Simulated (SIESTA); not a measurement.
The system is LiBr.

```
Br Li
1.0
     0.00000    2.75065    2.75065
     2.75065    0.00000    2.75065
     2.75065    2.75065    0.00000
Br Li
1 1
Direct
  0.50000 0.50000 0.50000
  0.00000 0.00000 0.00000
```

Program: SIESTA 5.4.2. Alike in all runs: task band structure; no spin polarisation; cell as given; k mesh 8 × 8 × 8; smearing fermi-dirac 0.05 eV; grid cutoff 800 Ry; energy shift 0.003 Ry.

Problem. Order these runs on this cell by their band gap on the k mesh, lowest first.
A. level BLYP; potentials or basis PseudoDojo 0.4 standard (PBE files), DZP (energy shift 0.003 Ry; two zetas on semicore shells)
B. level LDA; potentials or basis PseudoDojo 0.4 standard (LDA files), DZP (energy shift 0.003 Ry; two zetas on semicore shells)
C. level vdW-DF-cx; potentials or basis PseudoDojo 0.4 standard (PBE files), DZP (energy shift 0.003 Ry; two zetas on semicore shells)

Solution. B (4.86 eV), C (5.14 eV), A (5.30 eV).

Caveats: the basis of atomic orbitals isn't converged, which shifts pressures, moduli and gaps.

Runs at the PBE level aren't shown here.

Wall time of the runs with 2 atoms in the input: LDA band structure, 18 s on one thread of Intel Xeon 6975P-C (Granite Rapids); BLYP band structure, 61 s on one thread of AMD EPYC 7571; vdW-DF-cx band structure, 2 min on one thread of AMD EPYC 7571. Each time covers all that its run computed. The hosts were shared, so the times are rough.
